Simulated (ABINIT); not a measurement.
NbRu:

```
CELL_PARAMETERS angstrom
3.00000 0.00000 0.00000
0.00000 3.00000 0.00000
0.00000 0.00000 3.38000
ATOMIC_POSITIONS crystal
Ru 0.50000 0.50000 0.50000
Nb 0.00000 0.00000 0.00000
```

- Program: ABINIT 10.8.3 (patched build)
- Task: relaxation of cell and atoms
- Functional: PW91
- Dispersion: D3(BJ)
- Potentials or basis: SPMS NC PBE v1.0
- Cutoff: 1088 eV
- k mesh: 5 × 5 × 5
- Occupations: methfessel-paxton, width 0.1 eV
- Spin: no spin polarisation

At the start: pressure 8.9 GPa; volume 15.21 Å³/atom.

Question: How do energy, volume and symmetry change on relaxing?

Answer: Over 6 steps the energy falls by 14.6 meV/atom and the volume is 15.73 Å³/atom (+3.4 %); space group P4/mmm (No. 123, to 0.05 Å).

Step by step:
```tsv
step	energy change (eV)	largest force (eV/Å)	pressure (GPa)	volume (Å³)
1	0.0000	0.0000	8.88	30.42
2	-0.0224	0.0000	3.92	30.97
3	-0.0287	0.0000	0.04	31.45
4	-0.0289	0.0000	-0.14	31.47
5	-0.0292	0.0000	-0.27	31.48
6	-0.0293	0.0000	-0.09	31.46
```

Final structure:
```cif
data_structure
_symmetry_space_group_name_H-M 'P 1'
_symmetry_Int_Tables_number 1
_cell_length_a 3.0238
_cell_length_b 3.0238
_cell_length_c 3.4409
_cell_angle_alpha 90.000
_cell_angle_beta 90.000
_cell_angle_gamma 90.000
_cell_volume 31.46
loop_
_atom_site_label
_atom_site_type_symbol
_atom_site_fract_x
_atom_site_fract_y
_atom_site_fract_z
_atom_site_occupancy
Ru1 Ru 0.50000 0.50000 0.50000 1
Nb1 Nb 0.00000 0.00000 0.00000 1
```

Caveat: the k mesh is coarse (spacing up to 0.42 Å⁻¹), so the values aren't converged; the log and the count of SCF iterations are those of the last ABINIT call alone; the potentials were made for another functional, which shifts forces and pressure; pairwise dispersion overbinds metals, which lowers pressure and volume.

The PW91+D3(BJ) cell relaxation behind this (2 atoms in its input) needed 2.8 min of wall time on one thread of Arm Neoverse V1. The host was shared, so the time is rough.
